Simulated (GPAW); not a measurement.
The system is Fe.

```
CELL_PARAMETERS angstrom
-1.44300 1.44300 1.44300
1.44300 -1.44300 1.44300
1.44300 1.44300 -1.44300
ATOMIC_POSITIONS crystal
Fe 0.00000 0.00000 0.00000
```

* Program: GPAW 26.7.0
* Task: relaxation of cell and atoms
* Functional: revPBE
* Dispersion: D3(BJ)
* Potentials or basis: the program's PAW data sets (release 1.2.1) made for this functional
* Cutoff: 600 eV
* Basis: pw
* k mesh: 13 × 13 × 13
* Occupations: fermi-dirac, width 0.05 eV
* Spin: collinear spin, ferromagnetic start
* Starting moments: [3.0] μB

At the start: pressure -12.1 GPa; volume 12.02 Å³/atom.

Q: Where does the relaxation end?

A: Over 4 steps the energy falls by 38.5 meV/atom and the volume is 11.13 Å³/atom (-7.4 %); space group Im-3m (No. 229, to 0.05 Å); moment 2.11 μB per cell.

Step by step:
| step | energy change (eV) | largest force (eV/Å) | pressure (GPa) | volume (Å³) |
| --- | --- | --- | --- | --- |
| 1 | 0.0000 | 0.0000 | -12.13 | 12.02 |
| 2 | -0.0282 | 0.0000 | -7.28 | 11.56 |
| 3 | -0.0367 | 0.0000 | 3.25 | 10.96 |
| 4 | -0.0385 | 0.0000 | -0.25 | 11.13 |

Final structure:
```yaml
crystal:
  lattice:
    - [-1.40672, 1.40672, 1.40672]
    - [1.40672, -1.40672, 1.40672]
    - [1.40672, 1.40672, -1.40672]
  atoms:
    - { symbol: Fe, position: [0.00000, 0.00000, 0.00000] }
```

Caveat: each step starts from the last one's moments, so a moment once lost doesn't come back; the real-space grid changes only in steps as the cell moves; pairwise dispersion overbinds metals, which lowers pressure and volume.

The revPBE+D3(BJ) cell relaxation behind this needed 76 s on one thread of Arm Neoverse V1. The host was shared, so the time is rough.
